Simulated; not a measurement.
DFT+U series on GdIn₃ (Pm-3m)

```xyz
4
Lattice="4.6393 0.0000 0.0000 0.0000 4.6393 0.0000 0.0000 0.0000 4.6393" Properties=species:S:1:pos:R:3 pbc="T T T"
Gd    0.0000    0.0000    0.0000
In    2.3197    0.0000    2.3197
In    0.0000    2.3197    2.3197
In    2.3197    2.3197    0.0000
```

Geometry: a structure from the Materials Project; nothing is relaxed.

The runs share PBE, 6×6×6 k mesh, Fermi–Dirac smearing of 0.05 eV. PAW means the program on its default frozen-core files; LAPW is all-electron LAPW. Site moments are integrated in spheres about the atoms, whose radii differ between the methods. Start moments of the first PAW run (μB): Gd1 -7.

U is Dudarev's effective value on Löwdin-orthogonalised free-atom orbitals with fully localised double counting, unless a row says otherwise (a row with U and J takes Liechtenstein's form); the search for lower states is left at its default. Gaps are Kohn–Sham gaps on the k mesh over both spins.

| run | largest site moment PAW (μB) | largest site moment LAPW (μB) | gap PAW (eV) | gap LAPW (eV) | Gd f electrons PAW | electrons LAPW | P PAW (GPa) | P LAPW (GPa) |
| --- | --- | --- | --- | --- | --- | --- | --- | --- |
| no U | 7.00 | 7.05 | metal | metal | 7.14 | 7.13 | 1.3 | 1.3 |
| U = 2 eV on Gd f | 7.08 | 7.12 | metal | metal | 7.05 | 7.05 | 1.3 | 1.3 |
| U = 4 eV on Gd f | 7.12 | 7.16 | metal | metal | 7.02 | 7.02 | 1.3 | 1.3 |
| U = 6 eV on Gd f | 7.13 | – | metal | – | 7.01 | – | 1.4 | – |
| U = 4 eV on Gd f, around-mean-field double counting | 7.00 | 7.04 | metal | metal | 7.13 | 7.13 | 1.3 | 1.3 |

Spin–orbit coupling is left out although heavy atoms are present. With open f shells a run can end in a state that isn't the lowest. None of this fixes the real material's magnetic order: only patterns that fit the cell were computed, without spin fluctuations and on one mesh and smearing, with a functional that can overstate moments.

Run times: 9 timed runs behind this (inputs of 4 atoms) took 7.2 to 44 s of wall time each (median 12 s), on 2 threads of Arm Neoverse V2. Launch command: `dft run input.yaml --threads 2 --pin off --max-ram 6144MiB --backend cpu --events-out ev --progress --plain --runs-dir out`. The hosts were shared with other jobs. The program was a development build.
